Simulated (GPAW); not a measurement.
The system is Al.

```xyz
1
Lattice="0.0000 2.0248 2.0248 2.0248 0.0000 2.0248 2.0248 2.0248 0.0000" Properties=species:S:1:pos:R:3 pbc="T T T"
Al    0.0000    0.0000    0.0000
```

| Item | Value |
| --- | --- |
| Program | GPAW 26.7.0 |
| Task | relaxation of cell and atoms |
| Functional | PBEsol |
| Dispersion | D3(BJ) |
| Potentials or basis | PAW data sets generated in the run's folder for this functional |
| Cutoff | 600 eV |
| Basis | pw |
| k mesh | 11 × 11 × 11 |
| Occupations | fermi-dirac, width 0.05 eV |
| Spin | no spin polarisation |

At the start: pressure -4.9 GPa; volume 16.60 Å³/atom.

Problem. Where does the relaxation end?

Solution. Over 3 steps the energy falls by 15.7 meV/atom and the volume is 15.58 Å³/atom (-6.2 %); space group Fm-3m (No. 225, to 0.05 Å).

The path:
```tsv
step	energy change (eV)	largest force (eV/Å)	pressure (GPa)	volume (Å³)
1	0.0000	0.0000	-4.88	16.60
2	-0.0091	0.0000	-3.29	16.25
3	-0.0157	0.0000	0.27	15.58
```

Final structure:
```
CELL_PARAMETERS angstrom
0.00000 1.98228 1.98228
1.98228 0.00000 1.98228
1.98228 1.98228 0.00000
ATOMIC_POSITIONS crystal
Al 0.00000 0.00000 0.00000
```

The cell as given is a measured one (16.60 Å³/atom); PBEsol+D3(BJ) puts the equilibrium volume -6.2 % from it, thermal expansion not counted.

Caveat: the real-space grid changes only in steps as the cell moves; pairwise dispersion overbinds metals, which lowers pressure and volume.

Cost: the PBEsol+D3(BJ) cell relaxation behind this took 18 s on one thread of Arm Neoverse V1. The host was shared with other jobs.
